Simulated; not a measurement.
A run of the program is set up as follows.

File input.yaml:

```yaml
crystal:
  lattice:
    - [-3.2652766479, 3.2652766479, 2.0010586799]
    - [3.2652766479, -3.2652766479, 2.0010586799]
    - [3.2652766479, 3.2652766479, -2.0010586799]
  atoms:
    - { symbol: Au, position: [0.601544965, 0.204611735, 0.8061567] }
    - { symbol: Au, position: [0.795388265, 0.601544965, 0.39693323] }
    - { symbol: Au, position: [0.204611735, 0.398455035, 0.60306677] }
    - { symbol: Au, position: [0.398455035, 0.795388265, 0.1938433] }
    - { symbol: Mn, position: [0.0, 0.0, 0.0], spin: 4.0 }
hamiltonian:
  xc: rpbe
  pseudopotentials: { kind: paw }
magnetization:
  spin_polarized: true
kpoints:
  mp_grid: { grid: [8, 8, 8] }
scf:
  occupations: { method: fermi_dirac, width: 0.05 }
output:
  forces: true
  stress: true
  write_density: true
  write_potential: true
  elf: true
  volumetric_format: npy
relax:
  f_tol: 0.01
  max_steps: 40
  cell: { stress_tol: 0.05 }
```

Potentials or basis: built-in PAW.

Launch:

```bash
$ dft run input.yaml --threads 2 --pin off --max-ram 5632MiB --backend cpu --events-out ev --progress --plain --runs-dir out
```

Problem. Predict the site moments.

Solution. Au +0.02; Mn +4.14 μB.

Problem. What does it give for the band gap on the k mesh?

Solution. None (metal or under the smearing width).

Forces in eV/Å, atoms in the order of the input:
```
Au   0.006  0.004  0.000
Au   0.004 -0.006  0.000
Au  -0.004  0.006  0.000
Au  -0.006 -0.004  0.000
Mn   0.000  0.000  0.000
```

Caveat: the plane-wave basis is chosen anew once the cell has moved, so the energies of steps on either side of that aren't comparable; the PAW data sets come from PBE, with cores solved anew for the run's functional, which leaves a small shift of forces and pressure. Spin-orbit coupling is left out, which matters for the levels of Au.

Time and hardware: the RPBE cell relaxation behind this (5 atoms in its input) needed 2.8 min of wall time on 2 threads of Intel Xeon Platinum 8259CL (Skylake/Cascade Lake), with a peak memory of 0.88 GiB. The host was shared with other jobs. The program was a development build.
